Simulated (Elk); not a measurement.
**SnS under changes of volume**

One of the cells (24.877 Å³/atom); the others are scaled copies at fixed shape and fractional positions:

```xyz
2
Lattice="0.0000 2.9192 2.9192 2.9192 0.0000 2.9192 2.9192 2.9192 0.0000" Properties=species:S:1:pos:R:3 pbc="T T T"
Sn    2.9192    2.9192    2.9192
S     0.0000    0.0000    0.0000
```

Measurements of this composition are mostly on another form, of space group No. 62.

```yaml
Program: Elk 11.2.3 (patched build)
Functional: PBEsol
Potentials_or_basis: APW+lo converged
rgkmax: 10
k_mesh: 8 × 8 × 8
Occupations: fermi-dirac, width 0.05 eV
Spin: no spin polarisation
```

```csv
volume (Å³/atom),energy over the lowest point (meV/atom),gap on the mesh (eV)
22.926,3.89,0.73
23.413,0.00,0.71
23.901,0.15,0.68
24.877,11.02,0.62
25.365,?,?
25.852,33.75,0.45
```

Question: What does the run at 25.365 Å³/atom give?

Answer: Energy over the lowest point 21.05 meV/atom; gap on the mesh 0.53 eV.

Worked out: A Birch-Murnaghan fit of order 3 (a polynomial in V^(-2/3)) to the other rows has its minimum at 23.64 Å³/atom with B0 = V·E''(V) = 61 GPa and B' = 4.0. It gives 21.06 meV/atom at 25.365 Å³/atom, against the run's 21.05. A parabola through the other rows of the gap, of slope -3.8 eV per unit of ln V there, gives 0.54 eV, against the run's 0.53.

Energies are extrapolated to zero smearing.

Caveats: spin-orbit coupling is left out, which moves the levels of the heavy elements.

A mesh can miss the band edges.

Run times: 6 timed runs behind this (PBEsol equation of state; inputs of 2 atoms) took 26 to 30 s of wall time each (median 27 s), on 4 threads of Arm Neoverse V1. Launch command: `OMP_NUM_THREADS=4 elk`. The hosts were shared with other jobs, which can slow a run.
